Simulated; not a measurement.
# Ta-181 nuclear quadrupole resonance in RbCa2Ta3O10

Cell: a COD entry, its atoms then relaxed with PBE in this cell.

Space group P4/mmm (No. 123); a = 3.8573, c = 15.0440 Å.

| site | Wyckoff | site symmetry | x | y | z |
| --- | --- | --- | --- | --- | --- |
| Rb | 1d | 4/mmm | 0.5000 | 0.5000 | 0.5000 |
| Ca | 2h | 4mm | 0.5000 | 0.5000 | 0.1508 |
| Ta4 | 1a | 4/mmm | 0.0000 | 0.0000 | 0.0000 |
| Ta5 | 2g | 4mm | 0.0000 | 0.0000 | 0.2857 |
| O7 | 2g | 4mm | 0.0000 | 0.0000 | 0.4044 |
| O9 | 4i | 2mm. | 0.0000 | 0.5000 | 0.2555 |
| O13 | 2f | mmm. | 0.0000 | 0.5000 | 0.0000 |
| O15 | 2g | 4mm | 0.0000 | 0.0000 | 0.1306 |

One atom of each set is listed.

Level of theory: DFT, PBE, plane waves and PAW, scalar-relativistic, 420 eV cutoff, Γ-centred 5×5×2 k-points, Fermi–Dirac smearing 0.02 eV.

Ta-181: I = 7/2, Q = 3170 mb (year-2017 value). Static lattice, zero field.

Problem. At which frequencies do the Ta-181 NQR lines lie?

Solution. For I = 7/2 and η = 0 the lines are |C_Q|/14 times 1, 2 and 3; η shifts the lowest up most.

```csv
site,atoms,V_zz (10²¹ V/m²),C_Q (MHz),η,line frequencies (MHz)
Ta4,1,1.96,150,0.00,"10.7, 21.5, 32.2"
Ta5,2,-3.05,-234,0.00,"16.7, 33.4, 50.0"
```

An axis of threefold or higher order runs through Ta4 and Ta5, so V_zz lies along it and η is zero.

At this cell the PBE pressure is 7 GPa, so with PBE the cell would grow if it were relaxed. Without spin–orbit coupling the gradients at and beside Ta can be off by some per cent, at some sites by more. With these PAW files V_zz is typically within 2 to 3 % of all-electron values, but misses above 10 % occur on Ta. The database positions were far from equilibrium, so the relaxed structure may not be the compound's real one.

The run behind this (16 atoms in its input) took 25 s of wall time on one thread of AMD EPYC 9R45 (Zen 5). Launch command: `dft run input.yaml --threads 1 --pin off --max-ram 2560MiB --backend cpu --events-out ev --progress --plain --runs-dir out`. The host was shared, so the time is rough. The program was a development build.
